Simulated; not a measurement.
Crystal: Bi.

```
Bi
1.0
     4.65841    0.00000    0.00000
     0.00000    4.52639    0.00000
    -0.34597    0.00000    6.51195
Bi
4
Direct
  0.25137 0.25000 0.74873
  0.74863 0.75000 0.25127
  0.24989 0.25000 0.24888
  0.75011 0.75000 0.75112
```

This isn't the form of Bi at room conditions, which is rhombohedral.

Base run:

```yaml
Program: an electronic-structure code
Functional: r2SCAN
Potentials_or_basis: all-electron LAPW, scalar-relativistic
Cutoff: 171 eV
Density_cutoff: 682 eV
Basis_error_allowed: 0.002 eV/atom
k_mesh: 6 × 6 × 4
Occupations: fermi-dirac, width 0.05 eV
Spin: no spin polarisation
```

Its results: pressure 0.1 GPa; largest force 0.004 eV/Å.

Problem. The run is repeated on the same cell with these changes: functional from r2SCAN to LDA. What comes out?

Solution. Pressure -2.6 GPa; largest force 0.005 eV/Å.

Not every run made on this cell is shown here.

Wall time of the runs with 4 atoms in the input: LDA band structure, 64 s; r2SCAN band structure, 69 s. They ran on 2 threads of Arm Neoverse V2. This isn't a like-for-like benchmark. The hosts were shared with other jobs. The program was a development build.
